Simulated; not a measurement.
# A sublattice moved along a line in CaAlSiH

The calculation used DFT PBEsol, scalar-relativistic, plane waves, PAW. Cutoff 420 eV, Γ-centred 9×9×8 k-points, Gaussian smearing of 0.03 eV. No spin polarisation. Energies are free energies at this smearing, counted from the undisturbed cell; pressure is positive in compression.

The starting cell (as given, not relaxed at this level; it stands at -1.7 GPa, and it needn't be the usual structure):

```xyz
4
Lattice="4.1433 0.0000 0.0000 -2.0716 3.5882 0.0000 0.0000 0.0000 4.6982" Properties=species:S:1:pos:R:3 pbc="T T T"
Ca   -2.0716    3.5882    4.6979
Al    2.0716    1.1961    2.1476
Si    0.0000    2.3921    2.6587
H     2.0716    1.1961    0.3936
```

Every Al atom is moved by x along the Cartesian unit vector (0.000, 0.000, -1.000); the cell and all other atoms stay fixed.

```tsv
x (Å)	ΔE (meV/cell)	force along x on the moved atoms (eV/Å)	pressure (GPa)	gap on the mesh (eV)
-0.1000	25.8	0.52	-1.9	0.07
-0.0750	14.2	0.41	-1.9	0.12
-0.0500	5.7	?	-1.9	?
-0.0250	0.8	0.12	?	?
0.0000	0.0	-0.06	-1.7	0.28
0.0250	3.8	-0.25	-1.6	0.34
0.0500	12.8	-0.47	-1.5	0.40
0.0750	27.7	-0.72	-1.4	0.46
0.0875	37.5	-0.85	-1.3	0.49
0.1000	49.0	?	-1.3	?
```

(1) Give the withheld values.

Answers

(1) force along x on the moved atoms (eV/Å) at x (Å) = -0.0500: 0.27; gap on the mesh (eV) at x (Å) = -0.0500: 0.17; pressure (GPa) at x (Å) = -0.0250: -1.8; gap on the mesh (eV) at x (Å) = -0.0250: 0.22; force along x on the moved atoms (eV/Å) at x (Å) = 0.1000: -0.99; gap on the mesh (eV) at x (Å) = 0.1000: 0.53.

Timing: 10 of the runs behind this (PBEsol single point; inputs of 4 atoms) needed 7.1 to 8.2 s of wall time each (median 7.7 s), on one thread (processor not recorded). The program was a development build.
